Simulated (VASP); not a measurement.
# CaF2 (Fm-3m) in VASP: single point with PBEsol

Aim: the single point of CaF2 with PBEsol.

Everything below comes from runs of VASP 6.6.1. Logs are shortened: lines on timing, memory, paths and dates and some standing lists are left out, and cuts for length are marked.

### Step 1. The cell of the first run

It takes space group Fm-3m (No. 225, cubic). The conventional cell has a = 5.502 Å, b = 5.502 Å, c = 5.502 Å, α = 90.00°, β = 90.00°, γ = 90.00°. Within 3.1 Å of Ca (site symmetry m-3m) lie 8 F at 2.38 Å. Within 3.1 Å of F (site symmetry -43m) lie 4 Ca at 2.38 Å and 6 F at 2.75 Å.

### Step 2. Single point, PBEsol

The input, INCAR:

```
SYSTEM = CaF2
ALGO = Normal
EDIFF = 1E-7
ENCUT = 520
GGA = PS
ISIF = 2
ISMEAR = -1
LASPH = .TRUE.
LCHARG = .TRUE.
LELF = .TRUE.
LREAL = .FALSE.
LVHAR = .TRUE.
LWAVE = .FALSE.
NBANDS = 19
NELM = 100
PREC = Accurate
SIGMA = 0.01
```

The input, KPOINTS:

```
k-points
0
G
  9 9 9
  0 0 0
```

The input, POSCAR:

```
CaF2
1.0
    0.0000000000      2.7508036223      2.7508036223
    2.7508036223      0.0000000000      2.7508036223
    2.7508036223      2.7508036223      0.0000000000
Ca F
1 2
Direct
    0.0000000000      0.0000000000      0.0000000000
    0.7500000003      0.7500000003      0.7500000003
    0.2500000001      0.2500000001      0.2500000001
```

Potentials or basis: VASP PAW PBE potentials, release 64 (Ca_sv, F).

Started as:

```
$ cat potpaw_PBE.64/Ca_sv/POTCAR potpaw_PBE.64/F/POTCAR > POTCAR
$ mpirun -np 1 vasp_std > vasp.out
```

OUTCAR:

```text
SYSTEM = CaF2
   EDIFF = 1E-7
   ENCUT = 520
   GGA = PS
   ISIF = 2
   ISMEAR = -1
   LASPH = .TRUE.
   LREAL = .FALSE.
   NELM = 100
   PREC = Accurate

 ion  position               nearest neighbor table
   1  0.000  0.000  0.000-   2 2.38   3 2.38   3 2.38   3 2.38   2 2.38   2 2.38   2 2.38   3 2.38

   2  0.750  0.750  0.750-   1 2.38   1 2.38   1 2.38   1 2.38
   3  0.250  0.250  0.250-   1 2.38   1 2.38   1 2.38   1 2.38

  LATTYP: Found a face centered cubic cell.
 ALAT       =     5.5016072446

  Lattice vectors:

 A1 = (   0.0000000000,   2.7508036223,   2.7508036223)
 A2 = (   2.7508036223,   0.0000000000,   2.7508036223)
 A3 = (   2.7508036223,   2.7508036223,   0.0000000000)

Analysis of symmetry for initial positions (statically):
=====================================================================
 Subroutine PRICEL returns:
 Original cell was already a primitive cell.

 Routine SETGRP: Setting up the symmetry group for a
 face centered cubic supercell.

 Subroutine GETGRP returns: Found 48 space group operations
 (whereof 48 operations were pure point group operations)
 out of a pool of 48 trial point group operations.

The static configuration has the point symmetry O_h .

Analysis of symmetry for dynamics (positions and initial velocities):
=====================================================================
 Subroutine PRICEL returns:
 Original cell was already a primitive cell.

 Routine SETGRP: Setting up the symmetry group for a
 face centered cubic supercell.

 Subroutine GETGRP returns: Found 48 space group operations
 (whereof 48 operations were pure point group operations)
 out of a pool of 48 trial point group operations.

The dynamic configuration has the point symmetry O_h .

 Subroutine INISYM returns: Found 48 space group operations
 (whereof 48 operations are pure point group operations),
 and found     1 'primitive' translations

----------------------------------------------------------------------------------------

                                     Primitive cell

  volume of cell :      41.6302

  direct lattice vectors                    reciprocal lattice vectors
     0.000000000  2.750803622  2.750803622    -0.181765065  0.181765065  0.181765065
     2.750803622  0.000000000  2.750803622     0.181765065 -0.181765065  0.181765065
     2.750803622  2.750803622  0.000000000     0.181765065  0.181765065 -0.181765065

  length of vectors
     3.890223790  3.890223790  3.890223790     0.314826328  0.314826328  0.314826328

  position of ions in fractional coordinates (direct lattice)
     0.000000000  0.000000000  0.000000000
     0.750000000  0.750000000  0.750000000
     0.250000000  0.250000000  0.250000000

  ion indices of the primitive-cell ions
   primitive index   ion index
                 1           1
                 2           2
                 3           3

----------------------------------------------------------------------------------------

 KPOINTS: k-points

Automatic generation of k-mesh.
 Grid dimensions read from file:
 generate k-points for:    9    9    9

 Generating k-lattice:

  Cartesian coordinates                     Fractional coordinates (reciprocal lattice)
    -0.020196118  0.020196118  0.020196118     0.111111111  0.000000000  0.000000000
     0.020196118 -0.020196118  0.020196118     0.000000000  0.111111111  0.000000000
     0.020196118  0.020196118 -0.020196118     0.000000000  0.000000000  0.111111111

  Length of vectors
     0.034980703  0.034980703  0.034980703

  Shift w.r.t. Gamma in fractional coordinates (k-lattice)
     0.000000000  0.000000000  0.000000000

 Subroutine IBZKPT returns following result:
 ===========================================

 Found     35 irreducible k-points:

 Following reciprocal coordinates:
            Coordinates               Weight
  0.000000  0.000000  0.000000      1.000000
  0.111111  0.000000  0.000000      8.000000
  0.222222  0.000000  0.000000      8.000000
  0.333333  0.000000  0.000000      8.000000
  0.444444  0.000000  0.000000      8.000000
  0.111111  0.111111  0.000000      6.000000
[... 16 lines left out ...]
 -0.333333  0.333333  0.000000     12.000000
  0.444444  0.444444  0.000000      6.000000
 [... further k-points ...]
   k-points           NKPTS =     35   k-points in BZ     NKDIM =     35   number of bands    NBANDS=     19
   number of dos      NEDOS =    301   number of ions     NIONS =      3
   total plane-waves  NPLWV =  27000
   dimension x,y,z NGX =    30 NGY =   30 NGZ =   30
   dimension x,y,z NGXF=    60 NGYF=   60 NGZF=   60
   ions per type =               1   2
   NGX,Y,Z   is equivalent  to a cutoff of  12.82, 12.82, 12.82 a.u.
   NGXF,Y,Z  is equivalent  to a cutoff of  25.64, 25.64, 25.64 a.u.
 SYSTEM =  CaF2
   PREC   = accura    normal or accurate (medium, high low for compatibility)
   ISTART =      0    job   : 0-new  1-cont  2-samecut
   ICHARG =      2    charge: 1-file 2-atom 10-const
   ISPIN  =      1    spin polarized calculation?
   LNONCOLLINEAR =      F non collinear calculations
   LSORBIT =      F    spin-orbit coupling
   LASPH  =      T    aspherical Exc in radial PAW
   ENCUT  =  520.0 eV  38.22 Ry    6.18 a.u.   7.23  7.23  7.23*2*pi/ulx,y,z
   NELM   =    100;   NELMIN=  2; NELMDL= -5     # of ELM steps
   EDIFF  = 0.1E-06   stopping-criterion for ELM
   LREAL  =      F    real-space projection
   EDIFFG = 0.1E-05   stopping-criterion for IOM
   NSW    =      0    number of steps for IOM
   IBRION =     -1    ionic relax: 0-MD 1-quasi-New 2-CG
   NFREE  =      0    steps in history (QN), initial steepest desc. (CG)
   ISIF   =      2    stress and relaxation
   ISYM   =      2    0-nonsym 1-usesym 2-fastsym
   POTIM  = 0.5000    time-step for ionic-motion
   TEBEG  =    0.0;   TEEND  =   0.0 temperature during run
   PSTRESS=    0.0 pullay stress
   NELECT =      24.0000    total number of electrons
   NUPDOWN=      -1.0000    fix difference up-down
   EMIN   =  10.00;   EMAX   =-10.00  energy-range for DOS
   EFERMI =   0.00;   METHOD = LEGACY
   ISMEAR =    -1;   SIGMA  =   0.01  broadening in eV -4-tet -1-fermi 0-gaus
   EFERMI_NEDOS =   21; number of points for ismear=-14 and -15
   IALGO  =     38    algorithm
   IMIX   =      4    mixing-type and parameters
     AMIX     =   0.40;   BMIX     =  1.00
     AMIX_MAG =   1.60;   BMIX_MAG =  1.00
  volume/ion in A,a.u.               =      13.88        93.64
  Fermi-wavevector in a.u.,A,eV,Ry     =   1.362518  2.574786 25.258617  1.856456
  Thomas-Fermi vector in A             =   2.489001
   LORBIT       =      0    0 simple, 1 ext, 2 COOP (PROOUT), +10 PAW based schemes
   GGA     = PS    functional components
   LHFCALC =     F    Hartree Fock is set to
   AEXX    =    0.0000 exact exchange contribution
   IVDW    =     0    specifies the selected vdW correction
   LEPSILON=     F    determine dielectric tensor
   LRPA    =     F    only Hartree local field effects (RPA)
 non-spin polarized calculation
  energy-cutoff  :      520.00
  volume of cell :       41.63
 maximum number of plane-waves:      1139
 NGX is ok and might be reduce to    30
   NGX = 15   NGY = 15   NGZ = 15

 number of electron      23.9999994 magnetization

 Free energy of the ion-electron system (eV)
  ---------------------------------------------------
  ext. energy  EPLUGINS =         0.00000000
  ---------------------------------------------------
  free energy    TOTEN  =       -17.88641156 eV

  energy without entropy =      -17.88641156  energy(sigma->0) =      -17.88641156

 E-fermi :  -1.0028     XC(G=0):  -9.7859

 val. band max:       -1.2126867781   @ k =  -0.4444   0.4444   0.0000
 cond. band min:       5.7738597869   @ k =   0.0000   0.0000   0.0000
 fundamental gap:      6.9865465650
 Fermi energy:        -1.0027670566

 k-point     1 :       0.0000    0.0000    0.0000
  band No.  band energies     occupation
      1     -37.1130      2.00000
      2     -20.9651      2.00000
      3     -20.2076      2.00000
      4     -18.1366      2.00000
      5     -18.1366      2.00000
      6     -18.1366      2.00000
[... 11 lines left out ...]
     18       9.8587      0.00000
     19      15.3792      0.00000

 k-point     2 :       0.1111    0.0000    0.0000
  band No.  band energies     occupation
      1     -37.1094      2.00000
      2     -20.9961      2.00000
      3     -20.2381      2.00000
      4     -18.1412      2.00000
      5     -18.1412      2.00000
      6     -18.0826      2.00000
[... 11 lines left out ...]
     18       9.8280      0.00000
     19      14.7872      0.00000

 k-point     3 :       0.2222    0.0000    0.0000
  band No.  band energies     occupation
      1     -37.1002      2.00000
      2     -21.0568      2.00000
      3     -20.3361      2.00000
      4     -18.1530      2.00000
      5     -18.1530      2.00000
      6     -17.9407      2.00000
[... 11 lines left out ...]
     18       9.7505      0.00000
     19      13.6546      0.00000

 k-point     4 :       0.3333    0.0000    0.0000
  band No.  band energies     occupation
      1     -37.0898      2.00000
      2     -21.0918      2.00000
      3     -20.4834      2.00000
      4     -18.1663      2.00000
      5     -18.1663      2.00000
      6     -17.7744      2.00000
[... 11 lines left out ...]
     18       9.6621      0.00000
     19      12.6579      0.00000

 k-point     5 :       0.4444    0.0000    0.0000
  band No.  band energies     occupation
      1     -37.0830      2.00000
      2     -21.0894      2.00000
      3     -20.6037      2.00000
      4     -18.1750      2.00000
      5     -18.1750      2.00000
      6     -17.6643      2.00000
[... 11 lines left out ...]
     18       9.6044      0.00000
     19      12.1798      0.00000
[... 334 lines left out ...]
      2     -21.2256      2.00000
      3     -20.5253      2.00000
      4     -18.2203      2.00000
      5     -18.1741      2.00000
      6     -17.5832      2.00000
[... 11 lines left out ...]
     18      10.4987      0.00000
     19      14.2896      0.00000

 k-point    22 :      -0.4444    0.3333    0.0000
  band No.  band energies     occupation
      1     -37.0734      2.00000
      2     -21.1438      2.00000
      3     -20.6980      2.00000
      4     -18.2175      2.00000
      5     -18.0561      2.00000
      6     -17.6231      2.00000
[... 11 lines left out ...]
     18      11.8710      0.00000
     19      13.3083      0.00000

 k-point    23 :      -0.3333    0.3333    0.0000
  band No.  band energies     occupation
      1     -37.0744      2.00000
      2     -20.9802      2.00000
      3     -20.8783      2.00000
      4     -18.2035      2.00000
      5     -17.9227      2.00000
      6     -17.7502      2.00000
[... 11 lines left out ...]
     18      11.8611      0.00000
     19      13.5116      0.00000

 k-point    24 :       0.4444    0.4444    0.0000
  band No.  band energies     occupation
      1     -37.0731      2.00000
      2     -21.2810      2.00000
      3     -20.4929      2.00000
      4     -18.2322      2.00000
      5     -18.2322      2.00000
      6     -17.5005      2.00000
[... 11 lines left out ...]
     18      11.0865      0.00000
     19      13.9514      0.00000

 [... further k-points ...]
[... 5 lines left out ...]
  --------------------------------------------------------------------------------------
  -------------------------------------------------------------------------------------
  Total       -0.8534903     -0.8534903     -0.8534903     -0.0000000      0.0000000     -0.0000000
  in kB      -32.8473551    -32.8473551    -32.8473551     -0.0000000      0.0000000     -0.0000000
  external PRESSURE =     -32.8473551 kB  Pullay stress =       0.0000000 kB

 VOLUME and BASIS-vectors are now :
 -----------------------------------------------------------------------------
  energy-cutoff  :      520.00
  volume of cell :       41.63
      direct lattice vectors                 reciprocal lattice vectors
     0.000000000  2.750803622  2.750803622    -0.181765065  0.181765065  0.181765065
     2.750803622  0.000000000  2.750803622     0.181765065 -0.181765065  0.181765065
     2.750803622  2.750803622  0.000000000     0.181765065  0.181765065 -0.181765065

 POSITION                                       TOTAL-FORCE (eV/Angst)
 -----------------------------------------------------------------------------------
      0.00000      0.00000      0.00000        -0.000000     -0.000000      0.000000
      4.12621      4.12621      4.12621         0.000000     -0.000000     -0.000000
      1.37540      1.37540      1.37540         0.000000      0.000000      0.000000
 -----------------------------------------------------------------------------------
    total drift:                               -0.000004     -0.000004     -0.000004

  FREE ENERGIE OF THE ION-ELECTRON SYSTEM (eV)
  ---------------------------------------------------
  free  energy   TOTEN  =       -17.8864115561 eV

  energy  without entropy=      -17.8864115561  energy(sigma->0) =      -17.88641156
```

Wall time 19 s (1 thread of Intel Xeon 6975P-C (Granite Rapids), shared host); peak memory 0.18 GiB.

What came out:

```yaml
Free_energy: -17.8864 eV
Pressure: -3.3 GPa
Band_gap_on_the_k_mesh: 6.99 eV (least direct gap 7.22 eV)
```

Levels at points of the mesh, in eV from the valence-band top:
```csv
k point,band 9,band 10,band 11,band 12,band 13,band 14,band 15,band 16
"(0.00, 0.00, 0.00)",-2.06,-0.24,-0.24,-0.24,6.99,9.05,9.05,11.07
```

Caveat: the cell stands under tension; the PAW data sets were made with another functional, which shifts forces and pressure a little; an odd mesh through Γ misses points on the zone boundary, where band edges can lie.
